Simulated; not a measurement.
The system is TiRh.

```
Rh Ti
1.0
     3.11520    0.00000    0.00000
     0.00000    3.11520    0.00000
     0.00000    0.00000    3.11520
Rh Ti
1 1
Direct
  0.00000 0.00000 0.00000
  0.50000 0.50000 0.50000
```

The cell comes from a database or a generator and needn't be the stable form of this composition.

Program: an electronic-structure code. Alike in all runs: task band structure; potentials or basis built-in PAW; cell as given; smearing fermi-dirac 0.05 eV. Hardware: 2 threads of Arm Neoverse V1, on a shared host.

Question: Order these runs on this cell by their wall time, lowest first.
A. level r2SCAN; spin SOC, no magnetisation; k mesh 7 × 7 × 7; cutoff (eV) 500
B. level LDA; spin SOC, no magnetisation; k mesh 7 × 7 × 7; cutoff (eV) 420
C. level PBEsol; spin off; k mesh 9 × 9 × 9; cutoff (eV) 420

Answer: C (1.7 s), B (11 s), A (27 s).

Runs at the PBE level aren't shown here.
